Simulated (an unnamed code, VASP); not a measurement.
## EuS: VASP beside the unnamed code

```xyz
2
Lattice="0.0000 2.9785 2.9785 2.9785 0.0000 2.9785 2.9785 2.9785 0.0000" Properties=species:S:1:pos:R:3 pbc="T T T"
Eu    0.0000    0.0000    0.0000
S     2.9785    2.9785    2.9785
```

Alike in both runs: task relaxation of cell and atoms; functional BLYP; k mesh 8 × 8 × 8; occupations fermi-dirac, width 0.05 eV; collinear spin, ferromagnetic start.

|  | VASP | unnamed code |
| --- | --- | --- |
| version | VASP 6.6.1 | unnamed code |
| potentials or method | VASP PAW PBE potentials, release 64 (Eu, S) | unnamed-code PAW |
| plane-wave cutoff (eV) | 600 | 420 |
| valence electrons in the cell | 23 | 23 |

VASP gave:

```
net moment per atom (μB)                                      : 3.49
size of the moment on the site where the two differ most (μB) : 6.62
relaxed volume (Å³/atom)                                      : 26.77
relaxed cell length with the largest relative difference (Å)  : 4.230
```

**Question.** What did the unnamed code give for the same quantities?

**Answer.** net moment per atom (μB): 3.49; size of the moment on the site where the two differ most (μB): 6.78; relaxed volume (Å³/atom): 26.82; relaxed cell length with the largest relative difference (Å): 4.233.

Site moments also hang on the region over which each program counts them.

Caveats: a cell with one magnetic atom can't hold antiferromagnetic order, which such compounds often take; without U or exact exchange the f levels are misplaced, which can close gaps and shift moments and volumes; the PAW data sets were made with another functional, which shifts forces and pressure a little (VASP); the plane-wave basis is chosen anew once the cell has moved, so the energies of steps on either side of that aren't comparable (unnamed code); the PAW data sets come from PBE, with cores solved anew for the run's functional, which leaves a small shift of forces and pressure (unnamed code). The state reached can hang on the start; a lower one may exist. BLYP gives volumes clearly too large for solids.

Cost of the runs:

|  | VASP | unnamed code |
| --- | --- | --- |
| wall time | not given | 5.2 s |
| run on | 1 core | 2 threads |
| processor | AMD EPYC 9R45 (Zen 5) | Intel Xeon Platinum 8488C (Sapphire Rapids) |
| launch command | `mpirun -np 1 vasp_std > vasp.out` | `dft run input.yaml --threads 2 --pin off --max-ram 5632MiB --backend cpu --events-out ev --progress --plain --runs-dir out` |

Each time is that of a single run on a host shared with other jobs, which can slow it. The unnamed code's time covers its whole relaxation, of 4 steps. The unnamed code was a development build. These times show the scale of the cost.
